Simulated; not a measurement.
## NaTiO2 under changes of volume

One of the cells (10.613 Å³/atom); the others are scaled copies at fixed shape and fractional positions:

```
Ti Na O
1.0
     1.50659    0.86983    5.39905
    -1.50659    0.86983    5.39905
     0.00000   -1.73966    5.39905
Ti Na O
1 1 2
Direct
  0.50000 0.50000 0.50000
  0.00000 0.00000 0.00000
  0.23620 0.23620 0.23620
  0.76380 0.76380 0.76380
```

The cell comes from a database or a generator and needn't be the stable form of this composition.

```yaml
Program: an electronic-structure code
Functional: r2SCAN
Potentials_or_basis: all-electron LAPW, scalar-relativistic
Cutoff: 339 eV (chosen from the basis error)
Basis_error_allowed: 0.002 eV/atom
k_mesh: 10 × 10 × 10
Occupations: fermi-dirac, width 0.05 eV
Spin: no spin polarisation
```

```tsv
volume (Å³/atom)	energy over the lowest point (meV/atom)	pressure (GPa)	largest force (eV/Å)
9.976	?	?	?
10.188	3.78	4.9	0.465
10.401	0.00	1.0	0.250
10.613	1.05	-2.4	0.051
10.825	6.43	-5.5	0.134
11.038	15.70	-8.3	0.306
11.250	28.46	-10.8	0.464
```

Q: What does the run at 9.976 Å³/atom give?

A: Energy over the lowest point 12.93 meV/atom; pressure 9.1 GPa; largest force 0.698 eV/Å.

Worked out: A Birch-Murnaghan fit of order 3 (a polynomial in V^(-2/3)) to the other rows has its minimum at 10.46 Å³/atom with B0 = V·E''(V) = 174 GPa and B' = 4.3 at fixed shape and positions, which overstates the stiffness. It gives 12.89 meV/atom at 9.976 Å³/atom, against the run's 12.93, and -dE/dV = 9.1 GPa, against 9.1.

Energies are extrapolated to zero smearing.

Caveats: an odd number of electrons without spin polarisation forces a metal; a magnetic or distorted state may lie lower.

The runs don't all hold the same shells in valence.

Cost: 7 timed runs behind this (r2SCAN single point; inputs of 4 atoms) took 28 to 34 s of wall time each (median 33 s), on 2 threads of AMD EPYC 7R43 (Zen 3). Launch command: `dft run input.yaml --threads 2 --pin off --max-ram 8192MiB --backend cpu --events-out ev --progress --plain --runs-dir out`. The hosts were shared with other jobs. The program was a development build.
